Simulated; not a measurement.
Set up this calculation, as the native input.

```
Task                : single point
Functional          : PBE
Potentials or basis : built-in PAW
Cutoff              : 420 eV (not typed: the program's choice for these potentials)
k mesh              : 10 × 10 × 10
Occupations         : gaussian, width 0.024 eV
Spin                : no spin polarisation
```

Crystal: NaTiO2.

```
Ti Na O
1.0
     1.50659    0.86983    5.39905
    -1.50659    0.86983    5.39905
     0.00000   -1.73966    5.39905
Ti Na O
1 1 2
Cartesian
  0.0000 0.0000 8.0986
  0.0000 0.0000 0.0000
  0.0000 0.0000 3.8257
  0.0000 0.0000 12.3714
```

The cell comes from a database or a generator and needn't be the stable form of this composition.

The input as run:

input.yaml

```yaml
crystal:
  lattice:
    - [1.50659145, 0.8698309792, 5.3990454898]
    - [-1.50659145, 0.8698309792, 5.3990454898]
    - [0.0, -1.7396619584, 5.3990454898]
  atoms:
    - { symbol: Ti, position: [0.5, 0.5, 0.5] }
    - { symbol: Na, position: [0.0, 0.0, 0.0] }
    - { symbol: O, position: [0.23619639, 0.23619639, 0.23619639] }
    - { symbol: O, position: [0.76380361, 0.76380361, 0.76380361] }
hamiltonian:
  xc: pbe
  pseudopotentials: { kind: paw }
kpoints:
  mp_grid: { grid: [10, 10, 10] }
scf:
  occupations: { method: gaussian, width: 0.024 }
output:
  forces: true
  stress: true
  eigenvalues: true
  write_density: true
  write_potential: true
  elf: true
  volumetric_format: npy
```

Potentials or basis: built-in PAW.

Command:

```console
$ dft run input.yaml --threads 2 --pin off --max-ram 5632MiB --backend cpu --events-out ev --progress --plain --runs-dir out
```

It gave:

* Pressure: 1.8 GPa
* Largest force: 0.212 eV/Å
* Band gap on the k mesh: none (metal or under the smearing width)

Caveat: the pressure holds a Pulay correction of +0.6 GPa for the finite cutoff; an odd number of electrons without spin polarisation forces a metal; a magnetic or distorted state may lie lower; semilocal functionals often make such compounds metallic where correlation or magnetic order opens a gap, which also shifts bond lengths.

Wall time 6.2 s on 2 threads of Intel(R) Xeon(R) Processor @ 2.70GHz, with other jobs on the host, peak memory 0.42 GiB.
